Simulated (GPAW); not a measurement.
# HfN (Fm-3m) in GPAW: a series of runs, part 2 of 2

GPAW 26.7.0. The steps go on from the part before.

### 5 Equation of state, PBE+D4

File run.py:

```python
import spglib
from ase import Atoms
from ase.calculators.mixing import SumCalculator
from ase.eos import EquationOfState
from ase.io import Trajectory, read
from ase.units import GPa
from dftd4.ase import DFTD4
from gpaw import GPAW, PW

atoms = read('HfN.cif')
cell, positions, numbers = spglib.find_primitive(
    (atoms.cell[:], atoms.get_scaled_positions(), atoms.numbers), symprec=1e-4)
atoms = Atoms(numbers, cell=cell, scaled_positions=positions, pbc=True)

traj = Trajectory('eos.traj', 'w')
volumes, energies = [], []
for x in [0.94, 0.96, 0.98, 1.0, 1.02, 1.04, 1.06]:
    a = atoms.copy()
    a.set_cell(atoms.cell * x**(1 / 3), scale_atoms=True)
    calc = GPAW(mode=PW(800),
                xc='PBE',
                kpts={'size': (8, 8, 8), 'gamma': True},
                occupations={'name': 'fermi-dirac', 'width': 0.05},
                nbands=19,
                convergence={'density': 1e-05, 'energy': 1e-05},
                maxiter=150,
                txt=f'eos-{x:.2f}.txt')
    a.calc = SumCalculator([calc, DFTD4(method='pbe')])
    energies.append(a.get_potential_energy())
    volumes.append(a.get_volume())
    p = -a.get_stress()[:3].mean() / GPa
    calc.write(f'eos-{x:.2f}.gpw')
    traj.write(a)
    print(f'{x:.2f} {volumes[-1]:10.4f} A^3 {energies[-1]:14.6f} eV {p:9.3f} GPa', flush=True)

v0, e0, B = EquationOfState(volumes, energies, eos='birchmurnaghan').fit()
print(f'V0 = {v0:.4f} A^3, E0 = {e0:.6f} eV, B0 = {B / GPa:.2f} GPa')
```

File HfN.cif:

```cif
data_HfN
_cell_length_a 4.51200000
_cell_length_b 4.51200000
_cell_length_c 4.51200000
_cell_angle_alpha 90.00000000
_cell_angle_beta 90.00000000
_cell_angle_gamma 90.00000000
_space_group_name_H-M_alt 'Fm-3m'
_space_group_name_Hall '-F 4 2 3'
_space_group_IT_number 225
loop_
_space_group_symop_operation_xyz
'x,y,z'
'-x,-y,-z'
'-y,x,z'
'y,-x,-z'
'-x,-y,z'
'x,y,-z'
'y,-x,z'
'-y,x,-z'
'x,-y,-z'
'-x,y,z'
'-y,-x,-z'
'y,x,z'
'-x,y,-z'
'x,-y,z'
'y,x,-z'
'-y,-x,z'
'z,x,y'
'-z,-x,-y'
'z,-y,x'
'-z,y,-x'
'z,-x,-y'
'-z,x,y'
'z,y,-x'
'-z,-y,x'
'-z,x,-y'
'z,-x,y'
'-z,-y,-x'
'z,y,x'
'-z,-x,y'
'z,x,-y'
'-z,y,x'
'z,-y,-x'
'y,z,x'
'-y,-z,-x'
'x,z,-y'
'-x,-z,y'
'-y,z,-x'
'y,-z,x'
'-x,z,y'
'x,-z,-y'
'-y,-z,x'
'y,z,-x'
'-x,-z,-y'
'x,z,y'
'y,-z,-x'
'-y,z,x'
'x,-z,y'
'-x,z,-y'
'x,y+1/2,z+1/2'
'-x,-y+1/2,-z+1/2'
'-y,x+1/2,z+1/2'
'y,-x+1/2,-z+1/2'
[... 63 lines left out ...]
'-z+1/2,y,-x+1/2'
'z+1/2,-x,-y+1/2'
'-z+1/2,x,y+1/2'
'z+1/2,y,-x+1/2'
'-z+1/2,-y,x+1/2'
'-z+1/2,x,-y+1/2'
'z+1/2,-x,y+1/2'
'-z+1/2,-y,-x+1/2'
'z+1/2,y,x+1/2'
'-z+1/2,-x,y+1/2'
'z+1/2,x,-y+1/2'
'-z+1/2,y,x+1/2'
'z+1/2,-y,-x+1/2'
'y+1/2,z,x+1/2'
'-y+1/2,-z,-x+1/2'
'x+1/2,z,-y+1/2'
'-x+1/2,-z,y+1/2'
'-y+1/2,z,-x+1/2'
'y+1/2,-z,x+1/2'
'-x+1/2,z,y+1/2'
'x+1/2,-z,-y+1/2'
'-y+1/2,-z,x+1/2'
'y+1/2,z,-x+1/2'
'-x+1/2,-z,-y+1/2'
'x+1/2,z,y+1/2'
'y+1/2,-z,-x+1/2'
'-y+1/2,z,x+1/2'
'x+1/2,-z,y+1/2'
'-x+1/2,z,-y+1/2'
'x+1/2,y+1/2,z'
'-x+1/2,-y+1/2,-z'
'-y+1/2,x+1/2,z'
'y+1/2,-x+1/2,-z'
'-x+1/2,-y+1/2,z'
'x+1/2,y+1/2,-z'
'y+1/2,-x+1/2,z'
'-y+1/2,x+1/2,-z'
'x+1/2,-y+1/2,-z'
'-x+1/2,y+1/2,z'
'-y+1/2,-x+1/2,-z'
'y+1/2,x+1/2,z'
'-x+1/2,y+1/2,-z'
'x+1/2,-y+1/2,z'
'y+1/2,x+1/2,-z'
'-y+1/2,-x+1/2,z'
'z+1/2,x+1/2,y'
'-z+1/2,-x+1/2,-y'
'z+1/2,-y+1/2,x'
'-z+1/2,y+1/2,-x'
'z+1/2,-x+1/2,-y'
'-z+1/2,x+1/2,y'
'z+1/2,y+1/2,-x'
'-z+1/2,-y+1/2,x'
'-z+1/2,x+1/2,-y'
'z+1/2,-x+1/2,y'
'-z+1/2,-y+1/2,-x'
'z+1/2,y+1/2,x'
'-z+1/2,-x+1/2,y'
'z+1/2,x+1/2,-y'
'-z+1/2,y+1/2,x'
'z+1/2,-y+1/2,-x'
'y+1/2,z+1/2,x'
'-y+1/2,-z+1/2,-x'
'x+1/2,z+1/2,-y'
'-x+1/2,-z+1/2,y'
'-y+1/2,z+1/2,-x'
'y+1/2,-z+1/2,x'
'-x+1/2,z+1/2,y'
'x+1/2,-z+1/2,-y'
'-y+1/2,-z+1/2,x'
'y+1/2,z+1/2,-x'
'-x+1/2,-z+1/2,-y'
'x+1/2,z+1/2,y'
'y+1/2,-z+1/2,-x'
'-y+1/2,z+1/2,x'
'x+1/2,-z+1/2,y'
'-x+1/2,z+1/2,-y'
loop_
_atom_site_label
_atom_site_type_symbol
_atom_site_symmetry_multiplicity
_atom_site_Wyckoff_symbol
_atom_site_fract_x
_atom_site_fract_y
_atom_site_fract_z
_atom_site_occupancy
Hf1 Hf 4 a 0.0000000000 0.0000000000 0.0000000000 1
N1 N 4 b 0.5000000000 0.0000000000 0.0000000000 1
```

Potentials or basis: GPAW PAW data sets (gpaw-data 1.2.1), pw.

The run is started by

```sh
$ OMP_NUM_THREADS=1 python run.py
```

Log:

```text
__  _  _
 | _ |_)|_||  |
 |__||  | ||/\| - 26.7.0

Input parameters:
  mode=PW(ecut=800.0),
  convergence={'density': 1e-05, 'energy': 1e-05},
  kpts=MonkhorstPack(size=(8, 8, 8), gamma=True),
  maxiter=150,
  nbands=19,
  occupations=Occupations(name='fermi-dirac', width=0.05),
  xc=XC(name='PBE')

Diagonalizing LCAO Hamiltonian
Converting LCAO to pw mode

              N

       Hf

Atoms  # Å, Bohr magnetons
|   | symbol |        x |        y |        z |    initial magnetic moments |
|---|--------|----------|----------|----------|-----------------------------|
| 0 |     Hf | 0.000000 | 0.000000 | 0.000000 | ( 0.0000,  0.0000,  0.0000) |
| 1 |      N | 2.209946 | 2.209946 | 2.209946 | ( 0.0000,  0.0000,  0.0000) |

Unit cell  # Å
| periodic |        x |        y |        z |  lengths |    angles |
|----------|----------|----------|----------|----------|-----------|
|      yes | 0.000000 | 2.209946 | 2.209946 | 3.125336 | 60.000000 |
|      yes | 2.209946 | 0.000000 | 2.209946 | 3.125336 | 60.000000 |
|      yes | 2.209946 | 2.209946 | 0.000000 | 3.125336 | 60.000000 |

Number of symmetries: 48
Symmetry operations  # r_c * U_cc + t_c -> r_c
|    | kind |            matrix            |
|----|------|------------------------------|
|  0 |  σ   |  1, 0, 0,  1, 0,-1,  1,-1, 0 |
|  1 |  C2  |  1, 0, 0,  1,-1, 0,  1, 0,-1 |
|  2 |  E   |  1, 0, 0,  0, 1, 0,  0, 0, 1 |
|  3 |  σ   |  1, 0, 0,  0, 0, 1,  0, 1, 0 |
|  4 |  C4  |  1, 0,-1,  1, 0, 0,  1,-1, 0 |
|  5 |  S6  |  1, 0,-1,  1,-1, 0,  1, 0, 0 |
|  6 |  σ   |  1, 0,-1,  0, 1,-1,  0, 0,-1 |
|  7 |  C3  |  1, 0,-1,  0, 0,-1,  0, 1,-1 |
[... 155 lines left out ...]

occupation numbers:
  Fermi-Dirac:
    width: 0.0500  # eV

poisson solver:
  ecut: 6400.0  # eV

xc functional:
  name: PBE with 2 nearest neighbor stencil

convergence criteria:
- Maximum integral of absolute [dens]ity change: 1e-05 electrons / valence electron
- Maximum [total energy] change in last 3 cyles: 1e-05 eV / valence electron
- Maximum integral of absolute [eigenst]ate change: 4e-08 eV^2 / valence electron
maximum number of iterations: 150

SCF iterations
|iter     | |      energy | eigst |  dens |
|---------|-|-------------|-------|-------|
|iter:   1| |  -20.985668 | +0.08 |       |
|iter:   2| |  -20.433611 | -2.41 | -0.90 |
|iter:   3| |  -19.115229 | -1.46 | -0.96 |
|iter:   4| |  -19.125303 | -3.18 | -1.64 |
|iter:   5| |  -19.134662 | -3.40 | -1.85 |
|iter:   6| |  -19.134587 | -5.42 | -2.99 |
|iter:   7| |  -19.134593c| -6.56 | -3.57 |
|iter:   8| |  -19.134595c| -7.41c| -4.11 |
|iter:   9| |  -19.134595c| -8.75c| -5.20c|

Converged in 9 steps
Energy contributions relative to reference atoms: (reference = -411367.836780)

Energy contributions:
  Kinetic:          36.490337
  Coulomb:         -34.246785
  Zero:             -0.224226
  External:          0.000000
  Xc:              -21.150561
  Entropy:          -0.006721
  Spinorbit:         0.000000
  ----------------------------
  Free energy:     -19.137955
  Extrapolated:    -19.134595

dipole moment: (-15.972655, -15.972655, -15.972655)  # |e|*Ang

Fermi level: 14.891
Eigenvalues  # (at kpt = [0.000, 0.000, 0.000])
| band index |      eig [eV] | occ [0-2] |
|------------|---------------|-----------|
|          0 |       -47.492 |     2.000 |
|        ... |               |           |
|          3 |       -16.064 |     2.000 |
|          4 |        -2.977 |     2.000 |
|          5 |        11.819 |     2.000 |
|          6 |        11.819 |     2.000 |
|          7 |        11.819 |     2.000 |
|          8 |        14.486 |     1.999 |
[... 8 lines left out ...]
|         17 |        40.762 |     0.000 |
|         18 |        42.664 |     0.000 |

No gap
No difference between direct/indirect transitions

Stress tensor  # eV/Ang^3
|         x |         y |         z |
|-----------|-----------|-----------|
| -0.175790 |  0.000000 |  0.000000 |
|  0.000000 | -0.175790 |  0.000000 |
|  0.000000 |  0.000000 | -0.175790 |

# Writing to eos-0.94.gpw (mode='')
```

Results:

| Quantity | Value |
| --- | --- |
| Equilibrium volume | 11.59 Å³/atom |
| Bulk modulus | 277 GPa |
| Pressure derivative of the bulk modulus | 4.4 |

Energy against volume, from the lowest point:
| volume (Å³/atom) | energy (meV/atom) |
| --- | --- |
| 10.793 | 53.11 |
| 11.023 | 25.44 |
| 11.252 | 8.07 |
| 11.482 | 0.00 |
| 11.712 | 0.10 |
| 11.941 | 7.68 |
| 12.171 | 22.04 |

### 6 Equation of state, revPBE+D3

Edit run.py of step 5 so:

```diff
@@ -1,3 +1 @@
-import spglib
-from ase import Atoms
 from ase.calculators.mixing import SumCalculator
@@ -6,9 +4,6 @@
 from ase.units import GPa
-from dftd4.ase import DFTD4
+from dftd3.ase import DFTD3
 from gpaw import GPAW, PW
 
-atoms = read('HfN.cif')
-cell, positions, numbers = spglib.find_primitive(
-    (atoms.cell[:], atoms.get_scaled_positions(), atoms.numbers), symprec=1e-4)
-atoms = Atoms(numbers, cell=cell, scaled_positions=positions, pbc=True)
+atoms = read('HfN.xyz')
 
@@ -20,3 +15,3 @@
     calc = GPAW(mode=PW(800),
-                xc='PBE',
+                xc='revPBE',
                 kpts={'size': (8, 8, 8), 'gamma': True},
@@ -27,3 +22,3 @@
                 txt=f'eos-{x:.2f}.txt')
-    a.calc = SumCalculator([calc, DFTD4(method='pbe')])
+    a.calc = SumCalculator([calc, DFTD3(method='revpbe', damping='d3zero')])
     energies.append(a.get_potential_energy())
```

File HfN.xyz:

```xyz
2
Lattice="0.0000000000 2.2560000000 2.2560000000 2.2560000000 0.0000000000 2.2560000000 2.2560000000 2.2560000000 0.0000000000" Properties=species:S:1:pos:R:3 pbc="T T T"
Hf     0.0000000000      0.0000000000      0.0000000000
N      2.2560000000      2.2560000000      2.2560000000
```

Potentials or basis: the program's PAW data sets (release 1.2.1) made for this functional, pw.

The run is started by

```sh
$ OMP_NUM_THREADS=1 python run.py
```

Results (log left out):

```yaml
Equilibrium_volume: 11.50 Å³/atom
Bulk_modulus: 283 GPa
Pressure_derivative_of_the_bulk_modulus: 4.5
```

Energy against volume, from the lowest point:
| volume (Å³/atom) | energy (meV/atom) |
| --- | --- |
| 10.793 | 42.87 |
| 11.023 | 18.69 |
| 11.252 | 4.74 |
| 11.482 | 0.00 |
| 11.712 | 3.32 |
| 11.941 | 13.99 |
| 12.171 | 31.29 |

Spin-orbit coupling is left out, which matters for the levels of Hf.

### 7 Overview

```tsv
level	potentials or basis	V0 of scaled cells (Å³/atom)	B0 (GPa)
MS2	GPAW PAW data sets (gpaw-data 1.2.1), pw	-	-
PBE+D3(BJ)	GPAW PAW data sets (gpaw-data 1.2.1), pw	11.56	282
revPBE+D4	the program's PAW data sets (release 1.2.1) made for this functional, pw	11.55	273
PBE+D4	GPAW PAW data sets (gpaw-data 1.2.1), pw	11.59	277
revPBE+D3	the program's PAW data sets (release 1.2.1) made for this functional, pw	11.50	283
```

Alike in all rows: task equation of state; no spin polarisation; cell as given; k mesh 8 × 8 × 8; cutoff (eV) 800; smearing fermi-dirac 0.05 eV.

Caveats: the PAW data sets were made with another functional, which shifts forces and pressure a little (some runs).

Absolute energies hang on the potentials; compare differences alone.
